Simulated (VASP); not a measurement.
The system is CrSe2.

```
Se Cr
1.0
     3.52807    0.00000    0.00000
    -1.76403    3.05539    0.00000
     0.00000    0.00000    5.77303
Se Cr
2 1
Direct
  0.33333 0.66667 0.24715
  0.66667 0.33333 0.75285
  0.00000 0.00000 0.00000
```

The cell comes from a database or a generator and needn't be the stable form of this composition.

* Program: VASP 6.6.1
* Task: single point
* Functional: PBE
* Potentials or basis: VASP PAW PBE potentials, release 64 (Se, Cr_pv)
* Cutoff: 520 eV
* k mesh: 9 × 9 × 5
* Occupations: fermi-dirac, width 0.05 eV
* Spin: collinear spin, ferromagnetic start
* Starting moments: [0.0, 0.0, 3.0] μB

On this cell: pressure 0.4 GPa; largest force 0.121 eV/Å; net moment 2.20 μB per cell; site moments Se -0.19; Cr +2.55 μB; band gap on the k mesh none (metal or under the smearing width).

The same run follows on a disturbed copy (atoms moved at random, drawn with an rms of 0.05 Å):

```
CELL_PARAMETERS angstrom
3.52807 0.00000 0.00000
-1.76403 3.05539 0.00000
0.00000 0.00000 5.77303
ATOMIC_POSITIONS crystal
Se 0.33037 0.67024 0.24451
Se 0.67633 0.31844 0.75547
Cr 0.99076 0.98818 0.00421
```

Task: What changes?

Result: The energy (extrapolated to zero smearing) moves by +8.7 meV/atom; pressure 1.3 GPa; largest force 0.476 eV/Å; net moment 2.20 μB per cell; site moments Se -0.18, -0.19; Cr +2.54 μB; band gap on the k mesh none (metal or under the smearing width).

Forces in eV/Å, atoms in the order of the input:
```
Se   0.142 -0.226  0.394
Se  -0.307  0.134 -0.192
Cr   0.165  0.092 -0.202
```

Stress tensor (GPa, compression positive):
```
 1.41 -0.68  1.57
-0.68  0.25 -1.24
 1.57 -1.24  2.21
```

Caveats: a cell with one magnetic atom can't hold antiferromagnetic order, which such compounds often take; this functional lacks dispersion, which binds the layers, so the pressure and a relaxed spacing across them are unreliable (some runs).

Of two timed runs behind this (PBE single point; inputs of 3 atoms), the shorter took 2.7 min of wall time and the longer 8.5 min, on one MPI rank of Intel Xeon Platinum 8488C (Sapphire Rapids). Launch command: `mpirun -np 1 vasp_std > vasp.out`. The hosts were shared with other jobs, which can slow a run.
